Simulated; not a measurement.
## BeSe: relaxation of cell and atoms with revPBE

BeSe:

```
CELL_PARAMETERS angstrom
0.00000 2.53500 2.53500
2.53500 0.00000 2.53500
2.53500 2.53500 0.00000
ATOMIC_POSITIONS crystal
Se 0.75000 0.75000 0.75000
Be 0.00000 0.00000 0.00000
```

```yaml
Program: an electronic-structure code
Task: relaxation of cell and atoms
Functional: revPBE
Potentials_or_basis: all-electron LAPW, scalar-relativistic
Basis_error_allowed: 0.001 eV/atom
k_mesh: 9 × 9 × 9
Occupations: fermi-dirac, width 0.05 eV
Spin: no spin polarisation
```

| Item | Value |
| --- | --- |
| Relaxed volume | 17.71 Å³/atom |
| Relaxed cell | a = 3.687 Å, b = 3.687 Å, c = 3.687 Å, α = 60.00°, β = 60.00°, γ = 60.00° |
| Space group after relaxing (to 0.05 Å) | F-43m (No. 216) |
| Energy gained by relaxing | 29.3 meV/atom |
| Ionic steps | 5 |
| Pressure after relaxing | 0.0 GPa |
| Band gap on the k mesh | 2.87 eV |

Step by step:
| step | energy change (eV) | largest force (eV/Å) | volume (Å³) |
| --- | --- | --- | --- |
| 1 | 0.0000 | 0.0000 | 32.58 |
| 2 | -0.0550 | 0.0000 | 34.69 |
| 3 | -0.0585 | 0.0000 | 35.35 |
| 4 | -0.0585 | 0.0000 | 35.43 |
| 5 | -0.0585 | 0.0000 | 35.43 |

Final structure:
```yaml
crystal:
  lattice:
    - [0.00000, 2.60679, 2.60679]
    - [2.60679, 0.00000, 2.60679]
    - [2.60679, 2.60679, 0.00000]
  atoms:
    - { symbol: Se, position: [0.75000, 0.75000, 0.75000] }
    - { symbol: Be, position: [0.00000, 0.00000, 0.00000] }
```

Run time: 66 s on 1 thread of AMD EPYC (Zen 3), with other jobs on the host, peak memory 0.28 GiB.

Caveat: an odd mesh through Γ misses points on the zone boundary, where band edges often lie. revPBE gives volumes clearly too large for solids.
